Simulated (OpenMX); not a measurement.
**CuO (Tenorite) under changes of volume**

One of the cells (10.366 Å³/atom); the others are scaled copies at fixed shape and fractional positions:

```
Cu O
1.0
     2.36018   -1.72475    0.00000
     2.36018    1.72475    0.00000
    -0.86625    0.00000    5.09294
Cu O
2 2
Direct
  0.49680 0.00320 0.50000
  0.00320 0.49680 0.00000
  0.40560 0.57140 0.75370
  0.57140 0.40560 0.25370
```

```yaml
Program: OpenMX 3.8.5
Functional: PBE
Potentials_or_basis: OpenMX 2013 PBE set, Cu6.0H-s3p2d2, O6.0-s2p2d1, fixed grid of 36 × 36 × 70 points
k_mesh: 11 × 11 × 5
Occupations: fermi-dirac, width 0.05 eV
Spin: no spin polarisation
```

| volume (Å³/atom) | energy over the lowest point (meV/atom) | largest force (eV/Å) |
| --- | --- | --- |
| 9.553 | 70.22 | 1.007 |
| 9.756 | ? | ? |
| 9.959 | 26.28 | 0.854 |
| 10.366 | 4.31 | 0.781 |
| 10.569 | 0.14 | 0.729 |
| 10.772 | 0.00 | 0.714 |

**Question.** What does the run at 9.756 Å³/atom give?

**Answer.** Energy over the lowest point 45.23 meV/atom; largest force 0.982 eV/Å.

Worked out: A Birch-Murnaghan fit of order 3 (a polynomial in V^(-2/3)) to the other rows has its minimum at 10.68 Å³/atom with B0 = V·E''(V) = 154 GPa and B' = 4.7 at fixed shape and positions, which overstates the stiffness. It gives 45.20 meV/atom at 9.756 Å³/atom, against the run's 45.23.

Energies are extrapolated to zero smearing.

Caveats: the basis of atomic orbitals isn't converged, which shifts pressures, moduli and gaps; the run has no spin polarisation; forces of over 1 eV/Å show positions far from the minimum, so gaps and moduli don't describe the material at rest (some runs).

Cost: 6 timed runs behind this (PBE single point; inputs of 4 atoms) needed 2.6 to 2.9 min of wall time each (median 2.7 min), on one thread of Arm Neoverse V2. Launch command: `openmx CuO.dat -nt 1 > CuO.std`. The hosts were shared with other jobs.
